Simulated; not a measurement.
YAu: levels along high-symmetry lines

```yaml
crystal:
  lattice:
    - [3.55900, 0.00000, 0.00000]
    - [0.00000, 3.55900, 0.00000]
    - [0.00000, 0.00000, 3.55900]
  atoms:
    - { symbol: Y, position: [0.50000, 0.50000, 0.50000] }
    - { symbol: Au, position: [0.00000, 0.00000, 0.00000] }
```

Atom numbers follow the list: Y1, Au2.

The cell comes from COD entry 1510318, which wasn't checked; take it as a given geometry.

No spin–orbit coupling, which matters for the heavy atoms here.

The calculation used DFT, LDA, all-electron LAPW, scalar-relativistic.

Settings: a Γ-centred 10×10×10 k mesh, Fermi–Dirac smearing of 0.05 eV, basis error target 1 meV/atom, no spin polarisation.

Points in fractions of the reciprocal vectors of this cell: Γ (0, 0, 0), X (0, 0.5, 0), M (0.5, 0.5, 0), R (0.5, 0.5, 0.5). The path joins them by straight lines in the order Γ–X–M–Γ–R–X–R–M; legs that retrace an earlier one aren't tabulated. Energies are in eV from the Fermi level.

(1) List the levels at M between -20 and 4 eV.

(2) List the levels at Γ between -20 and 4 eV.

(3) List the levels at R between -20 and 4 eV.

(4) What is the band gap?

Answers

(1) -5.89, -5.70, -4.97 (×2), -3.71, -2.78, 0.25 (×2), 1.42, 3.78 (×2).

(2) -7.59, -5.66 (×2), -4.42 (×3), 0.90 (×2).

(3) -4.99 (×3), -3.68 (×2), -1.77 (×3), -0.09.

(4) none: bands cross the Fermi level, a metal.

The run behind this (2 atoms in its input) took 37 s of wall time on one thread of Arm Neoverse V2, with a peak memory of 0.38 GiB. Launch command: `dft run input.yaml --threads 1 --pin off --max-ram 3072MiB --backend cpu --events-out ev --progress --plain --runs-dir out`. The host was shared, and the program was a development build.
